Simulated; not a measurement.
# VPt3, space group Pm-3m: a projected density of states

Program: an electronic-structure code through its Python package.

Typed at the interpreter:
```pycon
>>> import dft as az
>>> import numpy as np
>>> xtal = (
...     az.Lattice.cubic(3.87)
...     .space_group(221)
...     .atom('V', (0.0, 0.0, 0.0))
...     .atom('Pt', (0.0, 0.5, 0.5))
...     .moments(V=1.5)
... )
>>> xtal.resolved().tree()['lattice']
((3.87, 0.0, 0.0), (2.3696915563501285e-16, 3.87, 0.0), (2.3696915563501285e-16, 2.3696915563501285e-16, 3.87))
>>> model = xtal.calculation()
>>> model = model.functional(exchange='b88', correlation='pbesol').scf(tolerance=1e-07, extra_bands=4)
>>> model = model.mixing('broyden', preconditioner='kerker_dos').spin(az.SpinTreatment.COLLINEAR)
>>> model = model.kpoints(4, 4, 4, center='monkhorst-pack')
>>> model = model.occupations(az.OccupationsMethod.FERMI_DIRAC, width=0.15).basis(530)
>>> model = model.density_of_states(projected=True, energy_step=0.05)
>>> res = model.run(threads=1, backend='cpu')
DeckWarning: the band count 38 (scf.n_extra_bands) hosts the net moment |M| = 1.5000 μB (N_el = 67) but caps the reachable moment at 2·n_bands − N_el = 9.0000 μB, below the 42 bands that the automatic rule leaves for it — a moment growing past the seed, or the majority channel's smearing tail, pins there with fewer [...]
>>> summary = res.report
>>> summary['mixing_algorithm'], summary['preconditioner'], summary['eigensolver']
('Broyden', 'DOS-adaptive Kerker', 'band_cg')
>>> summary['n_kpoints'], summary['n_symmetry_ops'], summary['n_pw']
(4, 48, 1575)
>>> dos = res.density_of_states()
>>> energy = np.asarray(dos.energies_ev) - dos.fermi_ev
>>> curves = {}
>>> for site in res.projected_density_of_states().sites:
...     for shell in site.shells:
...         weight = sum(np.sum(curve.g_bin_mean_per_ev, axis=0) for curve in shell.curves)
...         name = f'{site.species} {shell.label}'
...         curves[name] = curves.get(name, 0) + weight
...
>>> step = energy[1] - energy[0]
>>> windows = [(-6, -3), (-3, 0), (0, 6)]
>>> print('states by shell in windows of E - E_F (eV):', windows)
states by shell in windows of E - E_F (eV): [(-6, -3), (-3, 0), (0, 6)]
>>> for name, g in curves.items():
...     print(f'{name:8s}', ' '.join(f'{step * g[(energy >= a) & (energy < b)].sum():8.3f}' for a, b in windows))
...
V 3S        0.001    0.001    0.000
V 4S        0.139    0.280    0.055
V 3P        0.022    0.004    0.002
V 3D        1.042    2.250    5.419
Pt 5S       0.001    0.002    0.010
Pt 6S       0.560    0.460    0.698
Pt 5P       0.042    0.023    0.005
Pt 5D      12.995    9.479    2.590
>>> filled = (energy < 0) & (energy > -6)
>>> for name, g in curves.items():
...     if g[filled].sum() * step > 0.5:
...         print(f'centre of {name}: {np.average(energy[filled], weights=g[filled]):.2f} eV')
...
centre of V 3D: -2.24 eV
centre of Pt 6S: -3.49 eV
centre of Pt 5D: -3.45 eV
```

What to keep in mind:
- The settings weren't tested for convergence.
- The magnetic order follows from the starting moments and needn't be the lowest.
- For a metal this k-point mesh is coarse: on a finer one energies can move by several to tens of meV an atom and pressures by half a GPa or more, differences at one mesh by less.
- Spin-orbit coupling, which matters for elements this heavy, is left out.
- The structure is a deposited one; some such entries were measured under pressure or heat, so a shift against it needn't be the functional's error alone.
- Warnings are shown shortened and without file and line.
- Curves are summed over the cell's atoms. Only shells that the potentials hold have channels, so projections don't add up to the total, least of all where a shell is missing (p of most metals); heights and places of peaks move with the mesh.
- The computed bands are complete only to about 0.9 eV above the Fermi level; beyond that the density of states is undercounted.
- A band centre counts only the states inside the window taken.
- The whole script took 2.7 s on 1 thread of Intel(R) Xeon(R) 6975P-C (Granite Rapids) (shared host), peak memory 0.44 GiB.

(Lines on the test bed's own set-up are left out of the output.)
